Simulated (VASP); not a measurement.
Runs of VASP 6.6.1 on Ga2Pt. Symmetry: Fm-3m, No. 225, cubic system. The conventional cell has a = 5.936 Å, b = 5.936 Å, c = 5.936 Å, α = 90.00°, β = 90.00°, γ = 90.00°. Around Ga (site symmetry -43m) lie 4 Pt at 2.57 Å. Pt (site symmetry m-3m) is surrounded by 8 Ga at 2.57 Å. The cell comes from a database or a generator and needn't be the stable form of this composition.

```tsv
task	cell	k mesh	cutoff (eV)	gap on the mesh (eV)	pressure (GPa)	relaxed volume (Å³/atom)
single point	Fm-3m, 17.43 Å³/atom	6 × 6 × 6	520	none	4.7	-
single point	Fm-3m, 18.09 Å³/atom	14 × 14 × 14	520	none	0.2	-
relaxation of cell and atoms	relaxed	14 × 14 × 14	600	none	-0.1	(a)
single point	Fm-3m, 18.11 Å³/atom	6 × 6 × 6	520	none	0.0	-
relaxation of cell and atoms	relaxed	6 × 6 × 6	600	none	0.0	18.12
```

Alike in all rows: level PBE; potentials or basis VASP PAW PBE potentials, release 64 (Ga_d, Pt); no spin polarisation; smearing gaussian 0.1 eV.

Fill in the values left out.

(a) 18.13.

A k mesh can miss the band edges, and the runs leave out spin-orbit coupling on Ga, Pt.

A gap of «none» marks a metal or a gap under the smearing width.

Wall times with 3 atoms in the input: PBE single point (3 runs), 24 s to 3.6 min each; PBE cell relaxation (2 runs), 1.7 to 6.7 min each. They ran on one MPI rank of Intel Xeon Platinum 8259CL (Skylake/Cascade Lake). Launch command: `mpirun -np 1 vasp_std > vasp.out`. Each time covers all that its run computed. The hosts were shared, so the times are rough.
